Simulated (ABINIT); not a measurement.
# SiC (Moissanite 3C) (F-43m) in ABINIT: notebook

The runs below take SiC (Moissanite 3C) through single point, with LDA, PBEsol.

Everything below comes from runs of ABINIT 10.8.3 (patched build). Logs are shortened: lines on timing, memory, paths and dates and some standing lists are left out, and cuts for length are marked. The log counts tension as positive stress, the text compression.

**Experimental background.**

From “Insight into the structural, elastic and electronic properties of a new orthorhombic 6O-SiC polytype”, 2020, pmc:7200658, for a bulk crystal of SiC: band gap 2.4 eV (indirect).

The runs below are set against these values where they give the same quantity.

## 1. The crystal as given

Symmetry: F-43m, No. 216, cubic system. Conventional cell: a = 4.358 Å, b = 4.358 Å, c = 4.358 Å, α = 90.00°, β = 90.00°, γ = 90.00°. Around Si (site symmetry -43m) lie 4 C at 1.89 Å. Around C (site symmetry -43m) lie 4 Si at 1.89 Å.

## 2. Single point, LDA (cell relaxed)

The input, run.abi:

```
# Pseudopotentials
pp_dirpath "./"
pseudos "Si.upf, C.upf"

# Structure
acell 3*1.0 Angstrom
rprim
     0.0000000000     2.1628959000     2.1628959000
     2.1628959000     0.0000000000     2.1628959000
     2.1628959000     2.1628959000     0.0000000000
ntypat 2
znucl 14 6
natom 2
typat 1 2
xred
     0.0000000000     0.0000000000     0.0000000000
     0.7500000000     0.7500000000     0.7500000000
chkprim 0
chksymtnons 0
tolsym 1.0e-6

# Plane-wave basis
ecut 41.0

# k points
kptopt 1
ngkpt 8 8 8
nshiftk 1
shiftk 0.0 0.0 0.0

# Exchange and correlation
ixc 7

# Bands and occupations
nband 8
occopt 3
tsmear 0.05 eV

# SCF cycle
nstep 100
tolvrs 1.0e-10

# Output
iomode 3
prtwf 0
prtden 0
prteig 0
prtebands 0
```

Potentials or basis: PseudoDojo NC SR LDA v0.4.1 standard.

Launch:

```console
$ abinit run.abi > log 2>&1
```

run.abo:

```text
.Version 10.8.3 of ABINIT
 Symmetries : space group F-4 3 m (#216); Bravais cF (face-center cubic)
================================================================================
 Values of the parameters that define the memory need of the present run
     intxc =       0    ionmov =       0      iscf =       7    lmnmax =       6
     lnmax =       6     mgfft =      36  mpssoang =       3    mqgrid =    3001
     natom =       2  nloc_mem =       1    nspden =       1   nspinor =       1
    nsppol =       1      nsym =      24    n1xccc =    2501    ntypat =       2
    occopt =       3   xclevel =       1
       mpw =        1732          nfft =       46656          nkpt =          29
================================================================================
================================================================================

--------------------------------------------------------------------------------
------------- Echo of variables that govern the present computation ------------
--------------------------------------------------------------------------------
 -outvars: echo values of preprocessed input variables --------
            acell      1.8897261259E+00  1.8897261259E+00  1.8897261259E+00 Bohr
              amu      2.80855000E+01  1.20110000E+01
          chkprim           0
      chksymtnons           0
             ecut      4.10000000E+01 Hartree
              ixc           7
         kptrlatt        8    0    0      0    8    0      0    0    8
          kptrlen      4.62423045E+01
            natom           2
            nband           8
            ngfft          36      36      36
             nkpt          29
            nstep         100
             nsym          24
           ntypat           2
           occopt           3
           prtden           0
        prtebands           0
           prteig           0
            prtwf           0
            rprim      0.0000000000E+00  2.1628959000E+00  2.1628959000E+00
                       2.1628959000E+00  0.0000000000E+00  2.1628959000E+00
                       2.1628959000E+00  2.1628959000E+00  0.0000000000E+00
          spgroup         216
           tolsym      1.00000000E-06
           tolvrs      1.00000000E-10
           tsmear      1.83746611E-03 Hartree
            typat      1  2
           xangst      0.0000000000E+00  0.0000000000E+00  0.0000000000E+00
                       3.2443438500E+00  3.2443438500E+00  3.2443438500E+00
            xcart      0.0000000000E+00  0.0000000000E+00  0.0000000000E+00
                       6.1309213348E+00  6.1309213348E+00  6.1309213348E+00
             xred      0.0000000000E+00  0.0000000000E+00  0.0000000000E+00
                       7.5000000000E-01  7.5000000000E-01  7.5000000000E-01
            znucl       14.00000    6.00000

================================================================================

 chkinp: Checking input parameters for consistency.

================================================================================
== DATASET  1 ==================================================================

--- !DatasetInfo
iteration_state: {dtset: 1, }
dimensions: {natom: 2, nkpt: 29, mband: 8, nsppol: 1, nspinor: 1, nspden: 1, mpw: 1732, }
cutoff_energies: {ecut:  41.0, pawecutdg:  -1.0, }
electrons: {nelect:   8.00000000E+00, charge:   0.00000000E+00, occopt:   3.00000000E+00, tsmear:   1.83746611E-03, }
meta: {optdriver: 0, ionmov: 0, optcell: 0, iscf: 7, paral_kgb: 0, }
...

 Exchange-correlation functional for the present dataset will be:
  LDA: Perdew-Wang 92 LSD fit to Ceperley-Alder data - ixc=7
  J.P.Perdew and Y.Wang, PRB 45, 13244 (1992)

 Real(R)+Recip(G) space primitive vectors, cartesian coordinates (Bohr,Bohr^-1):
 R(1)=  0.0000000  4.0872809  4.0872809  G(1)= -0.1223307  0.1223307  0.1223307
 R(2)=  4.0872809  0.0000000  4.0872809  G(2)=  0.1223307 -0.1223307  0.1223307
 R(3)=  4.0872809  4.0872809  0.0000000  G(3)=  0.1223307  0.1223307 -0.1223307
 Unit cell volume ucvol=  1.3656313E+02 bohr^3
 Angles (23,13,12)=  6.00000000E+01  6.00000000E+01  6.00000000E+01 degrees

 getcut: wavevector=  0.0000  0.0000  0.0000  ngfft=  36  36  36
         ecut(hartree)=     41.000   => boxcut(ratio)=   2.16071

--- Pseudopotential description ------------------------------------------------
- pspini: atom type   1  psp file is ./Si.upf
12 -1012 2 -1 1510                            pspcod,pspxc,lmax,lloc,mmax
     nproj     2     2     2

- pspini: atom type   2  psp file is ./C.upf
12 -1012 1 -1 1234                            pspcod,pspxc,lmax,lloc,mmax
     nproj     2     2     0

   8.81685569E+01                                ecore*ucvol(ha*bohr**3)
--------------------------------------------------------------------------------

================================================================================

--- !BeginCycle
iteration_state: {dtset: 1, }
solver: {iscf: 7, nstep: 100, nline: 4, wfoptalg: 0, }
tolerances: {tolvrs: 1.00E-10, }
...

     iter   Etot(hartree)      deltaE(h)  residm     vres2
 ETOT  1  -10.203786543393    -1.020E+01 7.281E-02 5.952E+02
 ETOT  2  -10.270204122375    -6.642E-02 2.515E-02 2.613E+02
 ETOT  3  -10.316714057342    -4.651E-02 6.030E-03 2.665E-01
 ETOT  4  -10.316773650876    -5.959E-05 2.125E-03 2.742E-03
 ETOT  5  -10.316773992915    -3.420E-07 4.717E-04 9.580E-05
 ETOT  6  -10.316774002476    -9.561E-09 5.310E-04 3.642E-07
 ETOT  7  -10.316774002507    -3.063E-11 1.910E-04 2.479E-09
 ETOT  8  -10.316774002507    -1.474E-13 2.086E-04 1.155E-10
 ETOT  9  -10.316774002507    -1.350E-13 7.100E-05 5.659E-13

 At SCF step    9       vres2   =  5.66E-13 < tolvrs=  1.00E-10 =>converged.

 Cartesian components of stress tensor (hartree/bohr^3)
  sigma(1 1)=  2.72243618E-06  sigma(3 2)=  0.00000000E+00
  sigma(2 2)=  2.72243618E-06  sigma(3 1)=  0.00000000E+00
  sigma(3 3)=  2.72243618E-06  sigma(2 1)=  0.00000000E+00

--- !ResultsGS
iteration_state: {dtset: 1, }
comment   : Summary of ground state results
lattice_vectors:
- [  0.0000000,   4.0872809,   4.0872809, ]
- [  4.0872809,   0.0000000,   4.0872809, ]
- [  4.0872809,   4.0872809,   0.0000000, ]
lattice_lengths: [   5.78029,    5.78029,    5.78029, ]
lattice_angles: [ 60.000,  60.000,  60.000, ] # degrees, (23, 13, 12)
lattice_volume:   1.3656313E+02
convergence: {deltae: -1.350E-13, res2:  5.659E-13, residm:  7.100E-05, diffor: null, }
etotal    :  -1.03167740E+01
entropy   :   0.00000000E+00
fermie    :   2.93959721E-01
cartesian_stress_tensor: # hartree/bohr^3
- [  2.72243618E-06,   0.00000000E+00,   0.00000000E+00, ]
- [  0.00000000E+00,   2.72243618E-06,   0.00000000E+00, ]
- [  0.00000000E+00,   0.00000000E+00,   2.72243618E-06, ]
pressure_GPa:  -8.0097E-02
xred      :
- [  0.0000E+00,   0.0000E+00,   0.0000E+00, Si]
- [  7.5000E-01,   7.5000E-01,   7.5000E-01,  C]
cartesian_forces: # hartree/bohr
- [ -0.00000000E+00,  -0.00000000E+00,  -0.00000000E+00, ]
- [ -0.00000000E+00,  -0.00000000E+00,  -0.00000000E+00, ]
force_length_stats: {min:   0.00000000E+00, max:   0.00000000E+00, mean:   0.00000000E+00, }
...

 Integrated electronic density in atomic spheres:
 ------------------------------------------------
 Atom  Sphere_radius  Integrated_density
    1        2.00000          1.99903430
    2        2.00000          4.27833742
================================================================================

 ----iterations are completed or convergence reached----

 Mean square residual over all n,k,spin=   35.178E-08; max=  70.995E-06
 reduced coordinates (array xred) for    2 atoms
       0.000000000000      0.000000000000      0.000000000000
       0.750000000000      0.750000000000      0.750000000000
 rms dE/dt=  0.0000E+00; max dE/dt=  0.0000E+00; dE/dt below (all hartree)
    1       0.000000000000      0.000000000000      0.000000000000
    2       0.000000000000      0.000000000000      0.000000000000

 cartesian coordinates (angstrom) at end:
    1      0.00000000000000     0.00000000000000     0.00000000000000
    2      3.24434385000000     3.24434385000000     3.24434385000000

 cartesian forces (hartree/bohr) at end:
    1     -0.00000000000000    -0.00000000000000    -0.00000000000000
    2     -0.00000000000000    -0.00000000000000    -0.00000000000000
 frms,max,avg= 0.0000000E+00 0.0000000E+00   0.000E+00  0.000E+00  0.000E+00 h/b

 cartesian forces (eV/Angstrom) at end:
    1     -0.00000000000000    -0.00000000000000    -0.00000000000000
    2     -0.00000000000000    -0.00000000000000    -0.00000000000000
 frms,max,avg= 0.0000000E+00 0.0000000E+00   0.000E+00  0.000E+00  0.000E+00 e/A
 length scales=  1.889726125908  1.889726125908  1.889726125908 bohr
              =  1.000000000000  1.000000000000  1.000000000000 angstroms
 Fermi (or HOMO) energy (hartree) =   0.29396   Average Vxc (hartree)=  -0.42479
 Eigenvalues (hartree) for nkpt=  29  k points:
 kpt#   1, nband=  8, wtk=  0.00195, kpt=  0.0000  0.0000  0.0000 (reduced coord)
  -0.29995    0.26968    0.26968    0.26968    0.51038    0.54001    0.54001    0.54001
      occupation numbers for kpt#   1
   2.00000    2.00000    2.00000    2.00000    0.00000    0.00000    0.00000    0.00000
 prteigrs : prtvol=0 or 1, do not print more k-points.

--- !EnergyTerms
iteration_state     : {dtset: 1, }
comment             : Components of total free energy in Hartree
kinetic             :  5.97292758880109E+00
hartree             :  1.14763820018656E+00
xc                  : -3.79526459356947E+00
Ewald energy        : -1.05435338344776E+01
psp_core            :  6.45624916547430E-01
local_psp           : -4.03767342442114E+00
non_local_psp       :  2.93507145865940E-01
internal            : -1.03167740010672E+01
'-kT*entropy'       : -1.44020004780211E-09
total_energy        : -1.03167740025074E+01
total_energy_eV     : -2.80733722194723E+02
band_energy         :  4.14960928850617E-01
...

 Cartesian components of stress tensor (hartree/bohr^3)
  sigma(1 1)=  2.72243618E-06  sigma(3 2)=  0.00000000E+00
  sigma(2 2)=  2.72243618E-06  sigma(3 1)=  0.00000000E+00
  sigma(3 3)=  2.72243618E-06  sigma(2 1)=  0.00000000E+00

-Cartesian components of stress tensor (GPa)         [Pressure= -8.0097E-02 GPa]
- sigma(1 1)=  8.00968378E-02  sigma(3 2)=  0.00000000E+00
- sigma(2 2)=  8.00968378E-02  sigma(3 1)=  0.00000000E+00
- sigma(3 3)=  8.00968378E-02  sigma(2 1)=  0.00000000E+00

== END DATASET(S) ==============================================================
================================================================================

 -outvars: echo values of variables after computation  --------
            acell      1.8897261259E+00  1.8897261259E+00  1.8897261259E+00 Bohr
           etotal     -1.0316774003E+01
            fcart     -0.0000000000E+00 -0.0000000000E+00 -0.0000000000E+00
                      -0.0000000000E+00 -0.0000000000E+00 -0.0000000000E+00
            rprim      0.0000000000E+00  2.1628959000E+00  2.1628959000E+00
                       2.1628959000E+00  0.0000000000E+00  2.1628959000E+00
                       2.1628959000E+00  2.1628959000E+00  0.0000000000E+00
           strten      2.7224361832E-06  2.7224361832E-06  2.7224361832E-06
                       0.0000000000E+00  0.0000000000E+00  0.0000000000E+00
           xangst      0.0000000000E+00  0.0000000000E+00  0.0000000000E+00
                       3.2443438500E+00  3.2443438500E+00  3.2443438500E+00
             xred      0.0000000000E+00  0.0000000000E+00  0.0000000000E+00
                       7.5000000000E-01  7.5000000000E-01  7.5000000000E-01
 Calculation completed.
```

Run time: 12 s. Hardware: 1 thread of Arm Neoverse V1, shared host; peak memory 0.07 GiB.

Results:

| Item | Value |
| --- | --- |
| Free energy | -280.7337 eV |
| Pressure | -0.1 GPa |
| Band gap on the k mesh | 1.31 eV, indirect (least direct gap 4.55 eV) |
| Valence electrons inside the program's atomic spheres | Si 2.00; C 4.28 |

Levels at points of the mesh, in eV from the valence-band top:
```csv
k point,band 2,band 3,band 4,band 5,band 6,band 7
"(0.00, 0.00, 0.00)",0.00,0.00,0.00,6.55,7.36,7.36
"(0.50, 0.00, 0.00)",-8.69,-1.06,-1.06,5.59,7.24,7.24
"(0.50, 0.50, 0.00)",-7.90,-3.24,-3.24,1.31,4.28,14.07
```

A k mesh can miss the band edges.

## 3. Single point, LDA

The input, run.abi:

```
pp_dirpath "./"
pseudos "Si.upf, C.upf"

acell 3*1.0
rprim
     0.0000000000     4.1177132256     4.1177132256
     4.1177132256     0.0000000000     4.1177132256
     4.1177132256     4.1177132256     0.0000000000
ntypat 2
znucl 14 6
natom 2
typat 1 2
xcart
     0.0000000000     0.0000000000     0.0000000000
     6.1765698383     6.1765698383     6.1765698383

ecut 1006.821291 eV

kptopt 1
ngkpt 8 8 8
nshiftk 1
shiftk 0.0 0.0 0.0

ixc 7

nband 8
occopt 3
tsmear 0.00183747

nstep 100
tolvrs 1.0e-10

iomode 3
prtwf 0
prtden 0
prteig 0
prtebands 0
```

Potentials or basis: PseudoDojo NC SR LDA v0.4.1 standard.

Launch:

```console
$ abinit run.abi > log 2>&1
```

Run time: 9.4 s. Hardware: 1 thread of Arm Neoverse V1, shared host; peak memory 0.07 GiB.

The run converged. Its results:

* Free energy: -280.7229 eV
* Pressure: -5.2 GPa
* Band gap on the k mesh: 1.33 eV, indirect (least direct gap 4.53 eV)
* Valence electrons inside the program's atomic spheres: Si 1.95; C 4.21

Levels at points of the mesh, in eV from the valence-band top:
```
           k point  band 1  band 2  band 3  band 4  band 5  band 6  band 7  band 8
(0.00, 0.00, 0.00)  -15.33    0.00    0.00    0.00    6.29    7.20    7.20    7.20
(0.50, 0.00, 0.00)  -11.71   -8.56   -1.06   -1.06    5.39    7.15    7.15    9.93
(0.50, 0.50, 0.00)  -10.22   -7.83   -3.20   -3.20    1.33    4.20   13.82   13.82
```

## 4. Single point, PBEsol

The input, run.abi:

```
# Pseudopotentials
pp_dirpath "./"
pseudos "Si.upf, C.upf"

# Structure
acell 3*1.0 Angstrom
rprim
     0.0000000000     2.1790000000     2.1790000000
     2.1790000000     0.0000000000     2.1790000000
     2.1790000000     2.1790000000     0.0000000000
ntypat 2
znucl 14 6
natom 2
typat 1 2
xred
     0.0000000000     0.0000000000     0.0000000000
     0.7500000000     0.7500000000     0.7500000000

# Plane-wave basis
ecut 37.0

# k points
kptopt 1
ngkpt 8 8 8
nshiftk 1
shiftk 0.0 0.0 0.0

# Exchange and correlation
ixc -116133

# Bands and occupations
nband 8
occopt 3
tsmear 0.05 eV

# SCF cycle
nstep 100
tolvrs 1.0e-10

# Output
iomode 3
prtwf 0
prtden 0
prteig 0
prtebands 0
enunit 2
```

Potentials or basis: PseudoDojo NC SR PBEsol v0.4.1 standard.

Launch:

```console
$ abinit run.abi > log 2>&1
```

It took 9.4 s on 1 thread of Arm Neoverse V1, shared host; peak memory 0.06 GiB.

The run converged. Its results:

- Free energy: -279.0780 eV
- Pressure: -0.4 GPa
- Band gap on the k mesh: 1.24 eV, indirect (least direct gap 4.46 eV)
- Valence electrons inside the program's atomic spheres: Si 1.93; C 4.21

Levels at points of the mesh, in eV from the valence-band top:
```csv
k point,band 2,band 3,band 4,band 5,band 6,band 7
"(0.00, 0.00, 0.00)",0.00,0.00,0.00,6.17,7.24,7.24
"(0.50, 0.00, 0.00)",-8.61,-1.06,-1.06,5.36,7.14,7.14
"(0.50, 0.50, 0.00)",-7.85,-3.22,-3.22,1.24,4.20,13.92
```

## 5. Overview

```tsv
level	potentials or basis	cell	cutoff (eV)	gap on the mesh (eV)	pressure (GPa)
LDA	PseudoDojo NC SR LDA v0.4.1 standard	cell relaxed	1116	1.31	-0.1
LDA	PseudoDojo NC SR LDA v0.4.1 standard	as given	1007	1.33	-5.2
PBEsol	PseudoDojo NC SR PBEsol v0.4.1 standard	as given	1007	1.24	-0.4
```

Alike in all rows: task single point; no spin polarisation; k mesh 8 × 8 × 8; smearing fermi-dirac 0.05 eV.

Absolute energies hang on the potentials; compare differences alone.

## 6. How close it comes

Step 3. Measured gap of SiC: 2.4 eV (indirect; quoted in “Insight into the structural, elastic and electronic properties of a new orthorhombic 6O-SiC polytype”, 2020, pmc:7200658). This calculation gives 1.33 eV (-1.07 eV). The value is that of LDA on a finite k mesh, which can miss the band edges, without temperature or zero-point motion. Semilocal functionals fall short of measured gaps as a rule.

Step 4. Measured gap of SiC: 2.4 eV (indirect; quoted in “Insight into the structural, elastic and electronic properties of a new orthorhombic 6O-SiC polytype”, 2020, pmc:7200658). This calculation gives 1.24 eV (-1.16 eV). The value is that of PBEsol on a finite k mesh, which can miss the band edges, without temperature or zero-point motion. Semilocal functionals fall short of measured gaps as a rule.
